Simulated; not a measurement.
MgTl: what symmetry allows forces and stress to be

```
Mg Tl
1.0
     3.71155    0.00000    0.00000
     0.00000    3.71155    0.00000
     0.00000    0.00000    3.49345
Mg Tl
1 1
Direct
  0.00000 0.00000 0.01651
  0.50000 0.50000 0.48349
```

Theory: DFT PBE, scalar-relativistic, plane waves, PAW.

Settings: cutoff 420 eV, Γ-centred mesh 10×10×10 on the computed 2-atom cell, Gaussian smearing of 0.10 eV; no spin polarisation.

This distorted cell has space group P4mm, with 8 operations.

Problem. Without a calculation: in which directions can each atom feel a force?

Solution. A force must be left unchanged by every operation that keeps its atom in place, so it lies in the space that those operations leave fixed. Atoms that the group maps onto each other feel forces of one size.
```csv
atom,site symmetry,operations at the site,equivalent to atom,allowed force (Cartesian)
Mg1,4mm,8,1,"along (0.00, 0.00, 1.00)"
Tl2,4mm,8,2,"along (0.00, 0.00, 1.00)"
```

That leaves 2 independent force components of 6, tied by 1 condition that the forces sum to zero, so 1 remains. A relaxation in this cell that keeps the symmetry moves the atoms in these directions alone.

Problem. And the stress tensor?

Solution. It must be invariant under the point group, which leaves 2 independent components: yz, xz, xy vanish; xx = yy.

Problem. Do the computed values obey this?

Solution. Yes. Forces (eV/Å):
```
Mg1  0.000  0.000 -0.186
Tl2  0.000  0.000  0.186
```

Stress (GPa, compression positive, xx yy zz yz xz xy): 1.40 1.40 2.61 0.00 0.00 0.00. The program imposes the same operations on density, forces and stress, so this confirms the analysis and is no independent test of the calculation.

Spin–orbit coupling is left out, which can shift energies with elements as heavy as these.

Time and hardware: the PBE single point behind this (2 atoms in its input) needed 6.3 s (wall time) on one thread (processor not recorded). Command: `dft run input.yaml --threads 1 --pin off --max-ram 1331MiB --backend cpu --events-out ev --progress --plain --runs-dir out`. The program was a development build.
